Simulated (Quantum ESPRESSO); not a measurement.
The system is LaN.

```
CELL_PARAMETERS angstrom
4.45848 0.00000 0.00000
0.00000 4.45848 0.00000
0.00000 0.00000 3.75611
ATOMIC_POSITIONS crystal
La 0.00000 0.50000 0.73851
La 0.50000 0.00000 0.26149
N 0.00000 0.00000 0.00000
N 0.50000 0.50000 0.00000
```

The cell comes from a database or a generator and needn't be the stable form of this composition.

| Property | Result |
| --- | --- |
| Program | Quantum ESPRESSO 7.5 |
| Task | Wannier functions |
| Functional | PBEsol |
| Potentials or basis | GBRV 1.5 PBEsol |
| Cutoff | 612 eV |
| Density cutoff | 4898 eV |
| k mesh | 5 × 5 × 5 |
| Occupations | fermi-dirac, width 0.05 eV |
| Spin | no spin polarisation |
| Mixing beta | 0.5 |
| Most SCF iterations | 120 |
| SCF threshold | 8e-10 Ry |
| k mesh for the Wannier functions | 4 × 4 × 4 |

Start: SCDM on the occupied bands; the lowest 2 bands are left out. The reference level is the Fermi level, or the middle of the gap.

Q: With SCDM on the occupied bands, how many functions result, how localised are they, and how well do they interpolate the bands?

A: 14 functions with spreads from 1.12 to 1.53 Å², 19.0 Å² in all; they miss the direct bands by 13 meV (root mean square).

Wannier functions:
```
function  nearest atom  distance (Å)  spread (Å²)  on-site energy from the reference level (eV)
       1           4 N          0.46         1.53                                         -5.59
       2           3 N          0.46         1.53                                         -5.59
       3           4 N          0.46         1.53                                         -5.59
       4           3 N          0.46         1.53                                         -5.59
       5           4 N          0.46         1.53                                         -5.59
       6           3 N          0.46         1.53                                         -5.59
       7           4 N          0.46         1.53                                         -5.59
       8          1 La          0.02         1.12                                        -15.26
       9          2 La          0.02         1.12                                        -15.26
      10          1 La          0.06         1.12                                        -14.77
      11          2 La          0.06         1.12                                        -14.77
      12          2 La          0.06         1.12                                        -14.77
      13          1 La          0.06         1.12                                        -14.77
      14           3 N          0.46         1.53                                         -5.59
```

Parts of the spread (Å²): invariant 17.23, diagonal 0.007, off-diagonal 1.73, total 18.97. Against the direct bands the interpolation misses by 13 meV (root mean square) and 107 meV at most, for states up to 1 eV over the reference level.

Caveat: spin-orbit coupling is left out, which moves the levels of the heavy elements; the Wannier minimisation didn't converge.

The Quantum ESPRESSO run behind this (4 atoms in its input) took 5.1 min of wall time on one thread of Arm Neoverse V1. The host was shared, so the time is rough.
